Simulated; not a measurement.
**Mg: one cell under several functionals**

Aim: hold the geometry of Mg and change the functional (LDA, PBEsol, r²SCAN), with LAPW and PAW, to see how pressure and electronic structure move. Some runs scale the volume too.

Method: DFT, scalar-relativistic, functionals as named in each step.

## (1) The starting structure

The structure is cubic, space group Im-3m (No. 229). Conventional cell: a = 2.953 Å, b = 2.953 Å, c = 2.953 Å, α = 90.00°, β = 90.00°, γ = 90.00°. Around Mg (site symmetry m-3m) lie 8 Mg at 2.56 Å.

Coordinates:

```cif
data_structure
_symmetry_space_group_name_H-M 'P 1'
_symmetry_Int_Tables_number 1
_cell_length_a 2.5574
_cell_length_b 2.5574
_cell_length_c 2.5574
_cell_angle_alpha 109.471
_cell_angle_beta 109.471
_cell_angle_gamma 109.471
_cell_volume 12.88
loop_
_atom_site_label
_atom_site_type_symbol
_atom_site_fract_x
_atom_site_fract_y
_atom_site_fract_z
_atom_site_occupancy
Mg1 Mg 0.00000 0.00000 0.00000 1
```

## (2) LDA, LAPW

input.yaml

```yaml
crystal:
  lattice:
    - [-1.4765, 1.4765, 1.4765]
    - [1.4765, -1.4765, 1.4765]
    - [1.4765, 1.4765, -1.4765]
  atoms:
    - { symbol: Mg, position: [0.0, 0.0, 0.0] }
kpoints:
  mp_grid: { grid: [16, 16, 16] }
  band_path:
    path:
      - [0.0, 0.0, 0.0]
      - [0.5, -0.5, 0.5]
      - [0.0, 0.0, 0.5]
      - [0.0, 0.0, 0.0]
      - [0.25, 0.25, 0.25]
      - [0.5, -0.5, 0.5]
      - [0.25, 0.25, 0.25]
      - [0.0, 0.0, 0.5]
    npoints: 5
scf:
  occupations: { method: fermi_dirac, width: 0.05 }
hamiltonian:
  xc: lda
  pseudopotentials: { kind: all_electron, lapw: { basis_error: 0.00025 } }
output:
  forces: true
  stress: true
  eigenvalues: true
```

What it wrote, shortened:

```text
LAPW: plane waves up to 7.917 Å⁻¹, error target 2.5e-4 eV per atom; small_component_spin mean_spin; Mg in spheres of 1.279 Å, 10 of its electrons in bands, Dirac shells []
[...]
Pseudopotentials: kind: all_electron
Pseudopotential: Mg, LAPW, valence charge 10, Koelling and Harmon's equation, gaussian nucleus
Functional definition: SPW92
[...]
Crystal: 1 atoms, lattice volume = 12.875 Å³
Basis set: ecut = 238.80135047158018 eV, 87 PW (Γ), exchange–correlation at level 2
Bands: 9, of which v1, the nominal top of the filled ones, is band 5 counted from 1 (4 counted from 0)
Symmetry: 48 space group operations
Space group: Im-3m (ITA 229), of the structure as read, at distance tolerance 2.3e-5 Å
k-points: 145 of 4096
[...]
SCF iter   1: F=—  HF=-5428.247922 eV  |F-HF|=—  |Δ(HF+E_count)|=         —  Δρ=1.45e-2  dr2=1.68e-2  ethr=1.68e-4  ⟨swp⟩=3.4  Hψ=10477  notcnv=0
[...]
SCF iter   5: F=-5428.229305 eV  HF=-5428.229305 eV  |F-HF|=5.58e-10  |Δ(HF+E_count)|=   1.90e-7  Δρ=2.61e-6  dr2=4.45e-10  ethr=6.25e-10  ⟨swp⟩=2.1  Hψ=3309  notcnv=0
[...]
NSCF: frozen V_eff on 36 k-points
SCF converged after 5 iterations
Free energy (F): -5428.229305 eV
[...]
E sigma→0 (E₀):  -5428.228111 eV
Entropy (-TS):   -0.002388 eV (-2.388 meV/atom)
Fermi energy:    11.201224 eV
[...]
--- Forces (eV/Å), atoms counted from 1 ---
  atom   1  Mg    -0.00000000    -0.00000000     0.00000000
[...]
--- Stress (GPa, compression-positive) ---
       55.513215       0.000000       0.000000
        0.000000      55.513215      -0.000000
        0.000000      -0.000000      55.513215
  P = ⅓ Tr σ = 55.5132 GPa (555.132 kbar)
--- Band table (eV; the first three rows and the last of 145) ---
  k-point 0: bands = ["-63.7412", "-31.0139", "-31.0139", "-31.0139", "1.4137", "28.4666", "28.4666", "28.4666", "31.3416"]
[...]
```

It took 5.7 s on 1 thread, shared host.

This run gives: pressure 55.51 GPa; no gap.

## (3) LDA, PAW

input.yaml: that of step 2 with these lines changed.

```diff
@@ -24,3 +24,3 @@
   xc: lda
-  pseudopotentials: { kind: all_electron, lapw: { basis_error: 0.00025 } }
+  pseudopotentials: { kind: paw }
 output:
@@ -29 +29,2 @@
   eigenvalues: true
+  efg: { contact_densities: true }
```

What it wrote, shortened:

```text
[...]
Pseudopotentials: kind: paw
Pseudopotential: Mg, paw, valence charge 10, recommended cutoff 420 eV (normal)
Functional definition: SPW92
[...]
Crystal: 1 atoms, lattice volume = 12.875 Å³
Basis set: ecut = 420 eV, 249 PW (Γ)
Bands: 9, of which v1, the nominal top of the filled ones, is band 5 counted from 1 (4 counted from 0)
Symmetry: 48 space group operations
Space group: Im-3m (ITA 229), of the structure as read, at distance tolerance 2.3e-5 Å
k-points: 145 of 4096
[...]
SCF iter   1: F=—  HF=-1900.597367 eV  |F-HF|=—  |Δ(HF+E_count)|=         —  Δρ=8.94e-3  dr2=2.92e-3  ethr=1.77e-3  ⟨swp⟩=5.3  Hψ=9061  notcnv=0
[...]
SCF iter   6: F=-1900.592343 eV  HF=-1900.592343 eV  |F-HF|=4.09e-12  |Δ(HF+E_count)|=  2.54e-10  Δρ=3.67e-7  dr2=5.52e-12  ethr=1.61e-12  ⟨swp⟩=1.1  Hψ=3988  notcnv=0
[...]
NSCF: frozen V_eff on 36 k-points
SCF converged after 6 iterations
Free energy (F): -1900.592343 eV
[...]
E sigma→0 (E₀):  -1900.591149 eV
Entropy (-TS):   -0.002390 eV (-2.390 meV/atom)
Fermi energy:    11.658870 eV
[...]
--- Forces (eV/Å), atoms counted from 1 ---
  atom   1  Mg     0.00000000     0.00000000     0.00000000
[...]
--- Stress (GPa, compression-positive) ---
       55.420772       0.000000       0.000000
        0.000000      55.420772       0.000000
       -0.000000       0.000000      55.420772
  P = ⅓ Tr σ = 55.4208 GPa (554.208 kbar)
--- PAW observables at the nuclei: V_zz in 10²¹ V/m², potentials from the cell's mean, atoms counted from 1 ---
  atom   1  Mg V_zz =    -0.000000   η = 0.0000   by run symmetry: forbidden
            electrostatic potential = -1104.907857 V   contact ρ = 7719.879434 e/Å³
--- Band table (eV; the first three rows and the last of 145) ---
  k-point 0: bands = ["-63.2751", "-30.5524", "-30.5524", "-30.5524", "1.8721", "28.8922", "28.8922", "28.8922", "31.7777"]
[...]
```

Run time: 1.7 s. Hardware: 1 thread, shared host.

In short: pressure 55.42 GPa; no gap.

## (4) LDA, LAPW, volume × 1.04

input.yaml

```yaml
crystal:
  lattice:
    - [-1.4959298597, 1.4959298597, 1.4959298597]
    - [1.4959298597, -1.4959298597, 1.4959298597]
    - [1.4959298597, 1.4959298597, -1.4959298597]
  atoms:
    - { symbol: Mg, position: [0.0, 0.0, 0.0] }
kpoints:
  mp_grid: { grid: [16, 16, 16] }
scf:
  occupations: { method: fermi_dirac, width: 0.05 }
hamiltonian:
  xc: lda
  pseudopotentials: { kind: all_electron, lapw: { basis_error: 0.00025 } }
output:
  forces: true
  stress: true
  eigenvalues: true
```

What it wrote, shortened:

```text
LAPW: plane waves up to 7.785 Å⁻¹, error target 2.5e-4 eV per atom; small_component_spin mean_spin; Mg in spheres of 1.296 Å, 10 of its electrons in bands, Dirac shells []
[...]
Pseudopotentials: kind: all_electron
Pseudopotential: Mg, LAPW, valence charge 10, Koelling and Harmon's equation, gaussian nucleus
Functional definition: SPW92
[...]
Crystal: 1 atoms, lattice volume = 13.390 Å³
Basis set: ecut = 230.9252110407118 eV, 87 PW (Γ), exchange–correlation at level 2
Bands: 9, of which v1, the nominal top of the filled ones, is band 5 counted from 1 (4 counted from 0)
Symmetry: 48 space group operations
Space group: Im-3m (ITA 229), of the structure as read, at distance tolerance 2.4e-5 Å
k-points: 145 of 4096
[...]
SCF iter   1: F=—  HF=-5428.412180 eV  |F-HF|=—  |Δ(HF+E_count)|=         —  Δρ=1.37e-2  dr2=1.61e-2  ethr=1.61e-4  ⟨swp⟩=3.4  Hψ=10485  notcnv=0
[...]
SCF iter   5: F=-5428.394611 eV  HF=-5428.394611 eV  |F-HF|=5.54e-10  |Δ(HF+E_count)|=   1.80e-7  Δρ=2.50e-6  dr2=4.33e-10  ethr=5.96e-10  ⟨swp⟩=2.1  Hψ=3342  notcnv=0
[...]
SCF converged after 5 iterations
Free energy (F): -5428.394611 eV
[...]
E sigma→0 (E₀):  -5428.393368 eV
Entropy (-TS):   -0.002486 eV (-2.486 meV/atom)
Fermi energy:    10.692137 eV
[...]
--- Forces (eV/Å), atoms counted from 1 ---
  atom   1  Mg    -0.00000000     0.00000000     0.00000000
[...]
--- Stress (GPa, compression-positive) ---
       47.543914       0.000000       0.000000
        0.000000      47.543914       0.000000
        0.000000       0.000000      47.543914
  P = ⅓ Tr σ = 47.5439 GPa (475.439 kbar)
--- Band table (eV; the first three rows and the last of 145) ---
  k-point 0: bands = ["-64.2469", "-31.5387", "-31.5387", "-31.5387", "1.1174", "27.6282", "27.6282", "27.6282", "30.4392"]
[...]
```

It took 4.1 s on 1 thread, shared host.

This run gives: pressure 47.54 GPa; no gap.

## (5) LDA, PAW, volume × 1.04

input.yaml: that of step 4 with these lines changed.

```diff
@@ -13,3 +13,3 @@
   xc: lda
-  pseudopotentials: { kind: all_electron, lapw: { basis_error: 0.00025 } }
+  pseudopotentials: { kind: paw }
 output:
@@ -18 +18,2 @@
   eigenvalues: true
+  efg: { contact_densities: true }
```

What it wrote, shortened:

```text
[...]
Pseudopotentials: kind: paw
Pseudopotential: Mg, paw, valence charge 10, recommended cutoff 420 eV (normal)
Functional definition: SPW92
[...]
Crystal: 1 atoms, lattice volume = 13.390 Å³
Basis set: ecut = 420 eV, 249 PW (Γ)
Bands: 9, of which v1, the nominal top of the filled ones, is band 5 counted from 1 (4 counted from 0)
Symmetry: 48 space group operations
Space group: Im-3m (ITA 229), of the structure as read, at distance tolerance 2.4e-5 Å
k-points: 145 of 4096
[...]
SCF iter   1: F=—  HF=-1900.762429 eV  |F-HF|=—  |Δ(HF+E_count)|=         —  Δρ=8.73e-3  dr2=2.93e-3  ethr=1.77e-3  ⟨swp⟩=5.4  Hψ=9125  notcnv=0
[...]
SCF iter   6: F=-1900.757365 eV  HF=-1900.757365 eV  |F-HF|=2.27e-13  |Δ(HF+E_count)|=  2.40e-10  Δρ=3.92e-7  dr2=8.85e-12  ethr=2.23e-12  ⟨swp⟩=1.9  Hψ=3680  notcnv=0
[...]
SCF converged after 6 iterations
Free energy (F): -1900.757365 eV
[...]
E sigma→0 (E₀):  -1900.756121 eV
Entropy (-TS):   -0.002488 eV (-2.488 meV/atom)
Fermi energy:    11.131059 eV
[...]
--- Forces (eV/Å), atoms counted from 1 ---
  atom   1  Mg     0.00000000     0.00000000     0.00000000
[...]
--- Stress (GPa, compression-positive) ---
       47.456722      -0.000000      -0.000000
       -0.000000      47.456722       0.000000
        0.000000      -0.000000      47.456722
  P = ⅓ Tr σ = 47.4567 GPa (474.567 kbar)
--- PAW observables at the nuclei: V_zz in 10²¹ V/m², potentials from the cell's mean, atoms counted from 1 ---
  atom   1  Mg V_zz =    +0.000000   η = 0.0000   by run symmetry: forbidden
            electrostatic potential = -1104.327830 V   contact ρ = 7719.649026 e/Å³
--- Band table (eV; the first three rows and the last of 145) ---
  k-point 0: bands = ["-63.8011", "-31.0979", "-31.0979", "-31.0979", "1.5571", "28.0367", "28.0367", "28.0367", "30.8576"]
[...]
```

Wall time 1.3 s (1 thread, shared host).

Read from it: pressure 47.46 GPa; no gap.

## (6) PBEsol, LAPW

input.yaml

```yaml
crystal:
  lattice:
    - [-1.4765, 1.4765, 1.4765]
    - [1.4765, -1.4765, 1.4765]
    - [1.4765, 1.4765, -1.4765]
  atoms:
    - { symbol: Mg, position: [0.0, 0.0, 0.0] }
kpoints:
  mp_grid: { grid: [16, 16, 16] }
  band_path:
    path:
      - [0.0, 0.0, 0.0]
      - [0.5, -0.5, 0.5]
      - [0.0, 0.0, 0.5]
      - [0.0, 0.0, 0.0]
      - [0.25, 0.25, 0.25]
      - [0.5, -0.5, 0.5]
      - [0.25, 0.25, 0.25]
      - [0.0, 0.0, 0.5]
    npoints: 5
scf:
  occupations: { method: fermi_dirac, width: 0.05 }
hamiltonian:
  xc: pbesol
  pseudopotentials: { kind: all_electron, lapw: { basis_error: 0.00025 } }
output:
  forces: true
  stress: true
  eigenvalues: true
```

What it wrote, shortened:

```text
LAPW: plane waves up to 7.903 Å⁻¹, error target 2.5e-4 eV per atom; small_component_spin mean_spin; Mg in spheres of 1.279 Å, 10 of its electrons in bands, Dirac shells []
[...]
Pseudopotentials: kind: all_electron
Pseudopotential: Mg, LAPW, valence charge 10, Koelling and Harmon's equation, gaussian nucleus
Functional definition: PBEsol
[...]
Crystal: 1 atoms, lattice volume = 12.875 Å³
Basis set: ecut = 237.9665866413942 eV, 87 PW (Γ), exchange–correlation at level 2
Bands: 9, of which v1, the nominal top of the filled ones, is band 5 counted from 1 (4 counted from 0)
Symmetry: 48 space group operations
Space group: Im-3m (ITA 229), of the structure as read, at distance tolerance 2.3e-5 Å
k-points: 145 of 4096
[...]
SCF iter   1: F=—  HF=-5438.497337 eV  |F-HF|=—  |Δ(HF+E_count)|=         —  Δρ=1.45e-2  dr2=1.70e-2  ethr=1.70e-4  ⟨swp⟩=3.4  Hψ=10481  notcnv=0
[...]
SCF iter   5: F=-5438.479246 eV  HF=-5438.479246 eV  |F-HF|=2.75e-9  |Δ(HF+E_count)|=   3.33e-7  Δρ=1.97e-6  dr2=2.38e-10  ethr=4.18e-10  ⟨swp⟩=2.2  Hψ=3317  notcnv=0
[...]
NSCF: frozen V_eff on 36 k-points
SCF converged after 5 iterations
Free energy (F): -5438.479246 eV
[...]
E sigma→0 (E₀):  -5438.478081 eV
Entropy (-TS):   -0.002329 eV (-2.329 meV/atom)
Fermi energy:    11.365487 eV
[...]
--- Forces (eV/Å), atoms counted from 1 ---
  atom   1  Mg    -0.00000000     0.00000000     0.00000000
[...]
--- Stress (GPa, compression-positive) ---
       60.077106       0.000000      -0.000000
        0.000000      60.077106       0.000000
       -0.000000       0.000000      60.077106
  P = ⅓ Tr σ = 60.0771 GPa (600.771 kbar)
--- Band table (eV; the first three rows and the last of 145) ---
  k-point 0: bands = ["-63.9023", "-30.7093", "-30.7093", "-30.7093", "1.5527", "28.7708", "28.7708", "28.7708", "31.5561"]
[...]
```

Run time: 4.7 s. Hardware: 1 thread, shared host.

Result: pressure 60.08 GPa; no gap.

## (7) PBEsol, PAW

input.yaml: that of step 6 with these lines changed.

```diff
@@ -24,3 +24,3 @@
   xc: pbesol
-  pseudopotentials: { kind: all_electron, lapw: { basis_error: 0.00025 } }
+  pseudopotentials: { kind: paw }
 output:
@@ -29 +29,2 @@
   eigenvalues: true
+  efg: { contact_densities: true }
```

What it wrote, shortened:

```text
[...]
Pseudopotentials: kind: paw
Pseudopotential: Mg, paw, valence charge 10, recommended cutoff 420 eV (normal)
Functional definition: PBEsol
[...]
Crystal: 1 atoms, lattice volume = 12.875 Å³
Basis set: ecut = 420 eV, 249 PW (Γ), exchange–correlation on 36×36×36 points (8 copies of the dense FFT grid, shifted against one another)
Bands: 9, of which v1, the nominal top of the filled ones, is band 5 counted from 1 (4 counted from 0)
Symmetry: 48 space group operations
Space group: Im-3m (ITA 229), of the structure as read, at distance tolerance 2.3e-5 Å
k-points: 145 of 4096
[...]
SCF iter   1: F=—  HF=-1910.883470 eV  |F-HF|=—  |Δ(HF+E_count)|=         —  Δρ=3.27e-3  dr2=4.15e-4  ethr=1.77e-3  ⟨swp⟩=5.2  Hψ=9023  notcnv=0
[...]
SCF iter   6: F=-1910.882711 eV  HF=-1910.882711 eV  |F-HF|=2.27e-13  |Δ(HF+E_count)|=  4.96e-11  Δρ=5.49e-8  dr2=1.33e-13  ethr=1.00e-12  ⟨swp⟩=1.1  Hψ=3984  notcnv=0
[...]
NSCF: frozen V_eff on 36 k-points
SCF converged after 6 iterations
Free energy (F): -1910.882711 eV
[...]
E sigma→0 (E₀):  -1910.881544 eV
Entropy (-TS):   -0.002333 eV (-2.333 meV/atom)
Fermi energy:    11.832971 eV
[...]
--- Forces (eV/Å), atoms counted from 1 ---
  atom   1  Mg     0.00000000     0.00000000     0.00000000
[...]
--- Stress (GPa, compression-positive) ---
       60.081432       0.000000      -0.000000
        0.000000      60.081432      -0.000000
        0.000000      -0.000000      60.081432
  P = ⅓ Tr σ = 60.0814 GPa (600.814 kbar)
--- PAW observables at the nuclei: V_zz in 10²¹ V/m², potentials from the cell's mean, atoms counted from 1 ---
  atom   1  Mg V_zz =    +0.000000   η = 0.0000   by run symmetry: forbidden
            electrostatic potential = -1105.446905 V   contact ρ = 7768.188817 e/Å³
--- Band table (eV; the first three rows and the last of 145) ---
  k-point 0: bands = ["-63.3864", "-30.1840", "-30.1840", "-30.1840", "2.0188", "29.2756", "29.2756", "29.2756", "32.0514"]
[...]
```

It took 1.7 s on 1 thread, shared host.

This run gives: pressure 60.08 GPa; no gap.

## (8) r²SCAN, LAPW

input.yaml: that of step 7 with these lines changed.

```diff
@@ -23,4 +23,4 @@
 hamiltonian:
-  xc: pbesol
-  pseudopotentials: { kind: paw }
+  xc: r2scan
+  pseudopotentials: { kind: all_electron, lapw: { basis_error: 0.00025 } }
 output:
@@ -29,2 +29 @@
   eigenvalues: true
-  efg: { contact_densities: true }
```

What it wrote, shortened:

```text
LAPW: plane waves up to 7.902 Å⁻¹, error target 2.5e-4 eV per atom; small_component_spin mean_spin; Mg in spheres of 1.279 Å, 10 of its electrons in bands, Dirac shells []
[...]
Pseudopotentials: kind: all_electron
Pseudopotential: Mg, LAPW, valence charge 10, Koelling and Harmon's equation, gaussian nucleus
Functional definition: r2SCAN
[...]
Crystal: 1 atoms, lattice volume = 12.875 Å³
Basis set: ecut = 237.8759873938255 eV, 87 PW (Γ), exchange–correlation at level 3
Bands: 9, of which v1, the nominal top of the filled ones, is band 5 counted from 1 (4 counted from 0)
Symmetry: 48 space group operations
Space group: Im-3m (ITA 229), of the structure as read, at distance tolerance 2.3e-5 Å
k-points: 145 of 4096
[...]
SCF iter   1: F=—  HF=-5452.773793 eV  |F-HF|=—  |Δ(HF+E_count)|=         —  Δρ=1.53e-2  dr2=1.89e-2  dr2_τ=2.51e-2  ethr=1.88e-4  ⟨swp⟩=3.4  Hψ=10456  notcnv=0
[...]
the basis was enlarged: its passes take 840.9 KiB over the memory plan, 1 of 1 planned eigensolver slots
SCF iter   5: F=-5452.846044 eV  HF=-5452.846044 eV  |F-HF|=3.05e-7  |Δ(HF+E_count)|=   8.79e-7  Δρ=1.30e-5  dr2=1.35e-8  dr2_τ=1.65e-9  ethr=4.53e-10  ⟨swp⟩=2.1  Hψ=3260  notcnv=0
[...]
NSCF: frozen V_eff on 36 k-points
SCF converged after 5 iterations
Free energy (F): -5452.846044 eV
[...]
E sigma→0 (E₀):  -5452.845011 eV
Entropy (-TS):   -0.002067 eV (-2.067 meV/atom)
Fermi energy:    11.449374 eV
[...]
--- Forces (eV/Å), atoms counted from 1 ---
  atom   1  Mg    -0.00000000     0.00000000     0.00000000
[...]
--- Stress (GPa, compression-positive) ---
       62.946986      -0.000000      -0.000000
       -0.000000      62.946986      -0.000000
       -0.000000      -0.000000      62.946986
  P = ⅓ Tr σ = 62.9470 GPa (629.470 kbar)
--- Band table (eV; the first three rows and the last of 145) ---
  k-point 0: bands = ["-67.2065", "-32.1811", "-32.1811", "-32.1811", "1.0733", "29.9550", "29.9550", "29.9550", "32.8263"]
[...]
```

Run time: 5.3 s. Hardware: 1 thread, shared host.

Read from it: pressure 62.95 GPa; no gap.

## (9) r²SCAN, PAW

input.yaml: that of step 8 with these lines changed.

```diff
@@ -24,3 +24,3 @@
   xc: r2scan
-  pseudopotentials: { kind: all_electron, lapw: { basis_error: 0.00025 } }
+  pseudopotentials: { kind: paw }
 output:
@@ -29 +29,2 @@
   eigenvalues: true
+  efg: { contact_densities: true }
```

What it wrote, shortened:

```text
[...]
Pseudopotentials: kind: paw
Pseudopotential: Mg, paw, valence charge 10, recommended cutoff 500 eV (meta_gga)
Functional definition: r2SCAN
[...]
Crystal: 1 atoms, lattice volume = 12.875 Å³
Basis set: ecut = 500 eV, 321 PW (Γ), exchange–correlation on 80×80×80 points (64 copies of the dense FFT grid, shifted against one another)
Bands: 9, of which v1, the nominal top of the filled ones, is band 5 counted from 1 (4 counted from 0)
Symmetry: 48 space group operations
Space group: Im-3m (ITA 229), of the structure as read, at distance tolerance 2.3e-5 Å
k-points: 145 of 4096
[...]
SCF iter   1: F=—  HF=-1925.169483 eV  |F-HF|=—  |Δ(HF+E_count)|=         —  Δρ=9.54e-3  dr2=3.92e-3  dr2_τ=3.34e-3  ethr=1.77e-3  ⟨swp⟩=5.8  Hψ=9364  notcnv=0
[...]
SCF iter   6: F=-1925.175715 eV  HF=-1925.175715 eV  |F-HF|=6.40e-10  |Δ(HF+E_count)|=   1.30e-9  Δρ=2.07e-6  dr2=2.88e-10  dr2_τ=5.58e-11  ethr=1.89e-11  ⟨swp⟩=2.0  Hψ=4129  notcnv=0
[...]
NSCF: frozen V_eff on 36 k-points
SCF converged after 6 iterations
Free energy (F): -1925.175715 eV
[...]
E sigma→0 (E₀):  -1925.174678 eV
Entropy (-TS):   -0.002075 eV (-2.075 meV/atom)
Fermi energy:    11.919730 eV
[...]
--- Forces (eV/Å), atoms counted from 1 ---
  atom   1  Mg     0.00000000     0.00000000    -0.00000000
[...]
--- Stress (GPa, compression-positive) ---
       62.977044      -0.000000       0.000000
       -0.000000      62.977044       0.000000
       -0.000000      -0.000000      62.977044
  P = ⅓ Tr σ = 62.9770 GPa (629.770 kbar)
--- PAW observables at the nuclei: V_zz in 10²¹ V/m², potentials from the cell's mean, atoms counted from 1 ---
  atom   1  Mg V_zz =    +0.000000   η = 0.0000   by run symmetry: forbidden
            electrostatic potential = -1106.668044 V   contact ρ = 7787.968399 e/Å³
--- Band table (eV; the first three rows and the last of 145) ---
  k-point 0: bands = ["-66.5838", "-31.5432", "-31.5432", "-31.5432", "1.5438", "30.2846", "30.2846", "30.2846", "33.1986"]
[...]
```

Wall time 2.9 s (1 thread, shared host).

Result: pressure 62.98 GPa; no gap.

## (10) Functionals side by side

| run | pressure (GPa) | SCF cycles, all passes |
| --- | --- | --- |
| LDA, LAPW | 55.51 | 5 |
| LDA, PAW | 55.42 | 6 |
| LDA, LAPW, volume × 1.04 | 47.54 | 5 |
| LDA, PAW, volume × 1.04 | 47.46 | 6 |
| PBEsol, LAPW | 60.08 | 5 |
| PBEsol, PAW | 60.08 | 6 |
| r²SCAN, LAPW | 62.95 | 5 |
| r²SCAN, PAW | 62.98 | 6 |

## (11) What came out

| quantity | value |
| --- | --- |
| pressure, LDA (LAPW) | 55.51 GPa |
| pressure, PBEsol (LAPW) | 60.08 GPa |
| pressure, r²SCAN (LAPW) | 62.95 GPa |
| pressure, LDA, LAPW, volume × 1.04 | 47.54 GPa |

At the same cell the pressure rises in the order LDA (55.5 GPa) < PBEsol (60.1 GPa) < r²SCAN (62.9 GPa) (LAPW): the lower it is, the smaller the cell that the functional wants. Over the pairs set side by side here (LDA, LDA, PBEsol, r²SCAN), PAW stays within 0.09 GPa of LAPW.
